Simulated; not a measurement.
**NaVS2: the effect of starting spin order**

Crystal: NaVS2.

```xyz
4
Lattice="1.7993 1.0388 6.4611 -1.7993 1.0388 6.4611 0.0000 -2.0777 6.4611" Properties=species:S:1:pos:R:3 pbc="T T T"
V     0.0000    0.0000    0.0000
S     0.0000    0.0000   14.2587
S     0.0000    0.0000    5.1245
Na    0.0000    0.0000    9.6916
```

The cell comes from a database or a generator and needn't be the stable form of this composition.

Alike in all runs:

| Quantity | Value |
| --- | --- |
| Program | unnamed code |
| Task | single point |
| Functional | PBE |
| Potentials or basis | built-in PAW |
| Cutoff | 420 eV (not typed: the program's choice for these potentials) |
| k mesh | 9 × 9 × 9 |
| Occupations | fermi-dirac, width 0.05 eV |

```tsv
starting spin order	spin	starting moments	energy over the lowest run (meV/atom)	pressure (GPa)	largest force (eV/Å)	final net moment (μB)	final largest site moment (μB)
spin off	no spin polarisation	-	?	?	?	?	?
fm	collinear spin, ferromagnetic start	[2.0, 0.0, 0.0, 0.0] μB	0.0	-0.2	0.19	2.00	1.74
random	collinear spin, random start	[0.22, 0.0, 0.0, 0.0] μB	0.0	-0.2	0.19	2.00	1.74
```

Question: What does the run with starting spin order spin off give?

Answer: Energy over the lowest run 91.3 meV/atom; pressure -3.9 GPa; largest force 0.18 eV/Å; final net moment 0.00 μB; final largest site moment 0.00 μB.

Run times: 3 timed runs behind this (PBE single point; inputs of 4 atoms) took 4.2 to 11 s of wall time each, on 2 threads of Intel Xeon Platinum 8259CL (Skylake/Cascade Lake). Launch command: `dft run input.yaml --threads 2 --pin off --max-ram 5632MiB --backend cpu --events-out ev --progress --plain --runs-dir out`. The hosts were shared, and the program was a development build.
